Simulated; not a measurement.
# NbN: consecutive steps of a trajectory

Computed with an electronic-structure code, DFT PBEsol, scalar-relativistic, plane waves, PAW. The runs took a 420 eV cutoff, a shifted (0.5, 0.5, 0.5 steps) 2×2×2 mesh and Fermi–Dirac smearing (0.05 eV). The mesh is coarse. No spin polarisation.

16 atoms, starting at 1.00 times the perfect crystal's volume (space group Fm-3m, the cell as given, not relaxed at this level); Nosé–Hoover thermostat at 200 K, fixed cell; 104 steps of 4 fs. The run is short and not equilibrated. The time step is on the long side.

Positions in Å, velocities in 0.01 Å/fs, forces in eV/Å; dE is the potential energy from the first frame shown.

```xyz
16
Lattice="4.3890 0.0000 -4.3890 0.0000 4.3890 -4.3890 4.3890 4.3890 0.0000" Properties=species:S:1:pos:R:3:v100:R:3:forces:R:3 pbc="T T T" time_fs=140.00 dE_eV=0.0000 T_K=252
Nb    4.3568    4.3019   -2.2993    0.0424   -0.0072    0.1988    0.2448    0.5965    0.3647
Nb    2.1650    2.0887   -2.2766   -0.0880   -0.0289    0.1236   -0.6165    0.1783   -0.6325
Nb    4.5681    6.5301   -4.4001   -0.2979    0.4313   -0.0405   -0.8857    0.2382    1.1527
Nb    2.1248    4.4785   -4.2536    0.2203   -0.2429   -0.2574    0.6355    0.7170   -0.4435
Nb    6.5336    4.5577   -4.3698    0.0158   -0.1030   -0.2931    0.3956   -0.5382    0.6828
Nb    4.4887    2.1461   -4.2448    0.0207    0.0925    0.1211   -0.4416    0.3044   -1.5327
Nb    6.4441    6.5263   -6.6901    0.1627    0.0990    0.2081    1.3215    0.5530    0.4718
Nb    4.4349    4.4724   -6.5902   -0.1652   -0.0248    0.0647   -0.5784   -0.9059    0.4717
N     2.2845    2.3704   -4.4677   -0.0114   -0.4461    0.0572    0.7334   -0.6107   -0.2810
N     4.3487    4.3602   -4.3950    0.3999   -0.1604   -0.4369   -0.2550   -0.3076   -0.8337
N     2.1884   -0.0580   -2.1000   -0.1552    0.2300   -0.2191   -0.0208   -0.2874   -0.2514
N     4.2798    2.1692   -2.1126    0.1998   -0.1473   -0.0382    0.2041    0.4278    0.2882
N     0.0068    2.1683   -2.1621    0.3072   -0.1528    0.1712   -0.7288    0.1620    0.1056
N     2.1777    4.3143   -2.0910    0.2582   -0.1663   -0.4289    0.3012   -0.0013   -0.0474
N    -0.0092   -0.0227   -0.0331   -0.1991   -0.0631   -0.2981   -0.6359   -0.2311    0.0062
N     2.2535    2.3226   -0.1113   -0.2086   -0.5262    0.3622    0.3268   -0.2950    0.4784
16
Lattice="4.3890 0.0000 -4.3890 0.0000 4.3890 -4.3890 4.3890 4.3890 0.0000" Properties=species:S:1:pos:R:3:v100:R:3:forces:R:3 pbc="T T T" time_fs=144.00 dE_eV=-0.0577 T_K=282
Nb    4.3587    4.3021   -2.2910    0.0527    0.0172    0.2078    0.2431    0.5764    0.0538
Nb    2.1610    2.0877   -2.2722   -0.1120   -0.0213    0.0956   -0.5305    0.1921   -0.7253
Nb    4.5555    6.5476   -4.4008   -0.3306    0.4367    0.0087   -0.6598   -0.0147    1.2170
Nb    2.1341    4.4694   -4.2643    0.2438   -0.2160   -0.2736    0.4751    0.5981   -0.3136
Nb    6.5346    4.5531   -4.3809    0.0311   -0.1247   -0.2654    0.3390   -0.4949    0.6773
Nb    4.4891    2.1500   -4.2412    0.0028    0.1014    0.0584   -0.4202    0.1176   -1.4955
Nb    6.4517    6.5307   -6.6814    0.2162    0.1178    0.2269    1.2382    0.3428    0.4176
Nb    4.4278    4.4707   -6.5873   -0.1853   -0.0631    0.0798   -0.3767   -0.9342    0.2466
N     2.2881    2.3492   -4.4669    0.1784   -0.5818   -0.0187    0.6440   -0.3679   -0.2700
N     4.3633    4.3520   -4.4171    0.3056   -0.2247   -0.6120   -0.4342   -0.1565   -0.4307
N     2.1821   -0.0504   -2.1102   -0.1458    0.1315   -0.2805    0.0905   -0.4296   -0.1915
N     4.2889    2.1656   -2.1126    0.2390   -0.0271    0.0407    0.0772    0.4461    0.2847
N     0.0151    2.1631   -2.1547    0.0950   -0.0996    0.1980   -0.8138    0.2256    0.0865
N     2.1897    4.3077   -2.1084    0.3108   -0.1547   -0.4184    0.0775    0.0878    0.1288
N    -0.0206   -0.0265   -0.0450   -0.3441   -0.1144   -0.2839   -0.4132   -0.1399    0.1005
N     2.2470    2.2999   -0.0942   -0.0999   -0.5745    0.4582    0.4640   -0.0486    0.2134
16
Lattice="4.3890 0.0000 -4.3890 0.0000 4.3890 -4.3890 4.3890 4.3890 0.0000" Properties=species:S:1:pos:R:3:v100:R:3:forces:R:3 pbc="T T T" time_fs=148.00 dE_eV=-0.0964 T_K=302
Nb    4.3610    4.3032   -2.2827    0.0630    0.0409    0.2037    0.2514    0.5632   -0.2620
Nb    2.1560    2.0870   -2.2690   -0.1323   -0.0132    0.0644   -0.4414    0.1962   -0.7841
Nb    4.5417    6.5650   -4.3994   -0.3527    0.4318    0.0603   -0.3873   -0.2457    1.2659
Nb    2.1443    4.4612   -4.2755    0.2603   -0.1949   -0.2846    0.3035    0.4288   -0.1985
Nb    6.5361    4.5477   -4.3910    0.0430   -0.1452   -0.2384    0.2320   -0.4847    0.6354
Nb    4.4889    2.1542   -4.2401   -0.0130    0.1025   -0.0012   -0.3387   -0.0711   -1.3761
Nb    6.4614    6.5357   -6.6719    0.2654    0.1277    0.2432    1.1148    0.1264    0.3518
Nb    4.4201    4.4674   -6.5839   -0.1973   -0.1011    0.0846   -0.1907   -0.8883   -0.0158
N     2.2988    2.3238   -4.4692    0.3251   -0.6451   -0.0825    0.4188   -0.0862   -0.1930
N     4.3731    4.3422   -4.4440    0.1707   -0.2453   -0.6661   -0.5468    0.0091    0.0436
N     2.1767   -0.0475   -2.1225   -0.1068    0.0035   -0.3239    0.1942   -0.5001   -0.1207
N     4.2989    2.1670   -2.1094    0.2425    0.0848    0.1099   -0.0538    0.3655    0.2167
N     0.0144    2.1604   -2.1463   -0.1272   -0.0327    0.2178   -0.7994    0.2609    0.0550
N     2.2025    4.3020   -2.1245    0.3008   -0.1197   -0.3637   -0.1526    0.1678    0.2718
N    -0.0367   -0.0318   -0.0558   -0.4215   -0.1366   -0.2438   -0.1453   -0.0201    0.1926
N     2.2455    2.2766   -0.0746    0.0385   -0.5573    0.4768    0.5412    0.1784   -0.0826
16
Lattice="4.3890 0.0000 -4.3890 0.0000 4.3890 -4.3890 4.3890 4.3890 0.0000" Properties=species:S:1:pos:R:3:v100:R:3:forces:R:3 pbc="T T T" time_fs=152.00 dE_eV=-0.1038 T_K=307
Nb    4.3637    4.3054   -2.2747    0.0736    0.0642    0.1874    0.2580    0.5593   -0.5307
Nb    2.1504    2.0867   -2.2670   -0.1492   -0.0053    0.0314   -0.3674    0.1850   -0.8061
Nb    4.5273    6.5821   -4.3959   -0.3631    0.4175    0.1134   -0.1052   -0.4543    1.2896
Nb    2.1549    4.4538   -4.2870    0.2696   -0.1808   -0.2907    0.1422    0.2564   -0.0889
Nb    6.5380    4.5415   -4.4000    0.0495   -0.1657   -0.2135    0.0786   -0.5017    0.5688
Nb    4.4881    2.1582   -4.2413   -0.0239    0.0961   -0.0545   -0.1851   -0.2387   -1.1896
Nb    6.4729    6.5410   -6.6619    0.3083    0.1287    0.2560    0.9470   -0.0800    0.2590
Nb    4.4120    4.4626   -6.5805   -0.2021   -0.1357    0.0784   -0.0359   -0.7777   -0.2875
N     2.3141    2.2976   -4.4735    0.3984   -0.6304   -0.1179    0.1120    0.1950   -0.0635
N     4.3769    4.3324   -4.4704    0.0167   -0.2212   -0.5909   -0.5716    0.1662    0.5044
N     2.1735   -0.0501   -2.1361   -0.0430   -0.1312   -0.3470    0.2690   -0.4779   -0.0461
N     4.3083    2.1724   -2.1038    0.2125    0.1639    0.1542   -0.1644    0.2083    0.1047
N     0.0049    2.1605   -2.1372   -0.3323    0.0396    0.2268   -0.6888    0.2635    0.0097
N     2.2137    4.2981   -2.1375    0.2324   -0.0664   -0.2777   -0.3450    0.2190    0.3538
N    -0.0543   -0.0374   -0.0645   -0.4247   -0.1236   -0.1790    0.1234    0.1148    0.2783
N     2.2501    2.2553   -0.0560    0.1866   -0.4830    0.4165    0.5332    0.3628   -0.3560
16
Lattice="4.3890 0.0000 -4.3890 0.0000 4.3890 -4.3890 4.3890 4.3890 0.0000" Properties=species:S:1:pos:R:3:v100:R:3:forces:R:3 pbc="T T T" time_fs=156.00 dE_eV=-0.0860 T_K=298
Nb    4.3669    4.3084   -2.2677    0.0841    0.0875    0.1614    0.2510    0.5634   -0.7174
Nb    2.1441    2.0866   -2.2665   -0.1633    0.0019   -0.0017   -0.3147    0.1607   -0.7853
Nb    4.5126    6.5984   -4.3903   -0.3620    0.3947    0.1667    0.1496   -0.6358    1.2774
Nb    2.1658    4.4468   -4.2987    0.2724   -0.1729   -0.2920   -0.0035    0.1180    0.0217
Nb    6.5401    4.5344   -4.4081    0.0488   -0.1871   -0.1914   -0.1092   -0.5317    0.4905
Nb    4.4870    2.1619   -4.2445   -0.0270    0.0834   -0.0992    0.0315   -0.3698   -0.9628
Nb    6.4860    6.5460   -6.6515    0.3431    0.1214    0.2639    0.7340   -0.2680    0.1289
Nb    4.4039    4.4565   -6.5776   -0.2010   -0.1648    0.0614    0.0859   -0.6274   -0.5295
N     2.3307    2.2734   -4.4786    0.3851   -0.5430   -0.1143   -0.2077    0.4375    0.0896
N     4.3745    4.3245   -4.4912   -0.1310   -0.1569   -0.4006   -0.5011    0.3000    0.8757
N     2.1733   -0.0580   -2.1502    0.0346   -0.2461   -0.3493    0.2945   -0.3565    0.0283
N     4.3159    2.1801   -2.0970    0.1570    0.1944    0.1657   -0.2382    0.0141   -0.0208
N    -0.0122    2.1635   -2.1281   -0.4949    0.1073    0.2216   -0.4930    0.2286   -0.0465
N     2.2211    4.2966   -2.1467    0.1206   -0.0048   -0.1793   -0.4664    0.2282    0.3594
N    -0.0707   -0.0417   -0.0701   -0.3580   -0.0736   -0.0924    0.3597    0.2478    0.3501
N     2.2605    2.2380   -0.0413    0.3188   -0.3652    0.2903    0.4274    0.4910   -0.5595
16
Lattice="4.3890 0.0000 -4.3890 0.0000 4.3890 -4.3890 4.3890 4.3890 0.0000" Properties=species:S:1:pos:R:3:v100:R:3:forces:R:3 pbc="T T T" time_fs=160.00 dE_eV=-0.0610 T_K=285
Nb    4.3705    4.3124   -2.2618    0.0939    0.1109    0.1295    0.2245    0.5662   -0.8087
Nb    2.1373    2.0868   -2.2672   -0.1754    0.0080   -0.0329   -0.2777    0.1329   -0.7183
Nb    4.4983    6.6137   -4.3826   -0.3511    0.3648    0.2183    0.3554   -0.7789    1.2189
Nb    2.1767    4.4400   -4.3104    0.2691   -0.1696   -0.2884   -0.1412    0.0352    0.1316
Nb    6.5419    4.5265   -4.4153    0.0400   -0.2093   -0.1724   -0.3125   -0.5505    0.4142
Nb    4.4859    2.1649   -4.2493   -0.0205    0.0662   -0.1341    0.2806   -0.4583   -0.7247
Nb    6.5003    6.5507   -6.6408    0.3679    0.1067    0.2655    0.4801   -0.4335   -0.0374
Nb    4.3959    4.4494   -6.5756   -0.1952   -0.1873    0.0358    0.1837   -0.4662   -0.6984
N     2.3449    2.2541   -4.4827    0.2903   -0.3986   -0.0699   -0.4777    0.6073    0.2314
N     4.3665    4.3199   -4.5024   -0.2471   -0.0598   -0.1285   -0.3434    0.4042    1.0974
N     2.1763   -0.0698   -2.1640    0.1105   -0.3154   -0.3311    0.2569   -0.1492    0.1005
N     4.3209    2.1880   -2.0905    0.0871    0.1723    0.1446   -0.2684   -0.1732   -0.1311
N    -0.0347    2.1691   -2.1195   -0.5938    0.1601    0.2008   -0.2295    0.1554   -0.1027
N     2.2234    4.2977   -2.1519   -0.0125    0.0530   -0.0896   -0.4990    0.1917    0.2906
N    -0.0830   -0.0433   -0.0719   -0.2338    0.0101    0.0109    0.5395    0.3593    0.3997
N     2.2756    2.2261   -0.0328    0.4088   -0.2204    0.1217    0.2288    0.5575   -0.6629
16
Lattice="4.3890 0.0000 -4.3890 0.0000 4.3890 -4.3890 4.3890 4.3890 0.0000" Properties=species:S:1:pos:R:3:v100:R:3:forces:R:3 pbc="T T T" time_fs=164.00 dE_eV=-0.0464 T_K=276
Nb    4.3744    4.3173   -2.2573    0.1021    0.1338    0.0957    0.1817    0.5511   -0.8056
Nb    2.1301    2.0872   -2.2691   -0.1859    0.0131   -0.0604   -0.2470    0.1146   -0.6091
Nb    4.4846    6.6276   -4.3729   -0.3325    0.3299    0.2660    0.5047   -0.8675    1.1055
Nb    2.1873    4.4332   -4.3218    0.2598   -0.1681   -0.2803   -0.2805    0.0159    0.2339
Nb    6.5433    4.5177   -4.4219    0.0229   -0.2314   -0.1562   -0.5073   -0.5344    0.3507
Nb    4.4853    2.1672   -4.2552   -0.0039    0.0461   -0.1592    0.5217   -0.5000   -0.4993
Nb    6.5154    6.5546   -6.6302    0.3811    0.0856    0.2595    0.1942   -0.5719   -0.2260
Nb    4.3883    4.4415   -6.5747   -0.1854   -0.2031    0.0055    0.2700   -0.3132   -0.7599
N     2.3539    2.2415   -4.4842    0.1341   -0.2205    0.0076   -0.6531    0.6810    0.3307
N     4.3547    4.3197   -4.5015   -0.3104    0.0611    0.1788   -0.1204    0.4731    1.1335
N     2.1821   -0.0832   -2.1767    0.1669   -0.3201   -0.2937    0.1544    0.1106    0.1667
N     4.3229    2.1939   -2.0855    0.0147    0.1046    0.0980   -0.2561   -0.3162   -0.2056
N    -0.0597    2.1763   -2.1121   -0.6134    0.1877    0.1666    0.0781    0.0481   -0.1426
N     2.2201    4.3009   -2.1538   -0.1421    0.0954   -0.0267   -0.4427    0.1175    0.1657
N    -0.0893   -0.0409   -0.0693   -0.0709    0.1186    0.1238    0.6405    0.4296    0.4204
N     2.2931    2.2203   -0.0316    0.4341   -0.0660   -0.0605   -0.0383    0.5619   -0.6590
```

What is the next frame?

```xyz
16
Lattice="4.3890 0.0000 -4.3890 0.0000 4.3890 -4.3890 4.3890 4.3890 0.0000" Properties=species:S:1:pos:R:3:v100:R:3:forces:R:3 pbc="T T T" time_fs=168.00 dE_eV=-0.0496 T_K=276
Nb    4.3786    4.3231   -2.2542    0.1084    0.1553    0.0640    0.1344    0.5013   -0.7117
Nb    2.1225    2.0879   -2.2720   -0.1949    0.0179   -0.0826   -0.2153    0.1179   -0.4690
Nb    4.4717    6.6401   -4.3613   -0.3088    0.2926    0.3076    0.5939   -0.8867    0.9327
Nb    2.1975    4.4265   -4.3328    0.2445   -0.1661   -0.2680   -0.4223    0.0574    0.3213
Nb    6.5438    4.5080   -4.4278   -0.0015   -0.2516   -0.1421   -0.6663   -0.4709    0.3089
Nb    4.4856    2.1686   -4.2620    0.0219    0.0255   -0.1753    0.7180   -0.4878   -0.3010
Nb    6.5308    6.5575   -6.6200    0.3818    0.0595    0.2455   -0.1101   -0.6750   -0.4139
Nb    4.3811    4.4332   -6.5751   -0.1719   -0.2126   -0.0249    0.3514   -0.1737   -0.7042
N     2.3557    2.2365   -4.4821   -0.0537   -0.0368    0.1032   -0.7091    0.6501    0.3647
N     4.3416    4.3248   -4.4881   -0.3074    0.1942    0.4688    0.1360    0.4957    0.9786
N     2.1896   -0.0954   -2.1875    0.1875   -0.2526   -0.2397   -0.0009    0.3737    0.2202
N     4.3220    2.1963   -2.0827   -0.0492    0.0071    0.0374   -0.2081   -0.3905   -0.2333
N    -0.0837    2.1841   -2.1062   -0.5461    0.1823    0.1259    0.3985   -0.0840   -0.1503
N     2.2120    4.3054   -2.1540   -0.2456    0.1144   -0.0020   -0.3129    0.0226    0.0131
N    -0.0887   -0.0338   -0.0620    0.1060    0.2381    0.2370    0.6444    0.4411    0.4052
N     2.3103    2.2208   -0.0376    0.3820    0.0815   -0.2282   -0.3316    0.5090   -0.5613
```

Cost: 1 run of about 9.3 core-minutes (earlier runs that led there not counted), on Arm Neoverse V1 (shared hosts).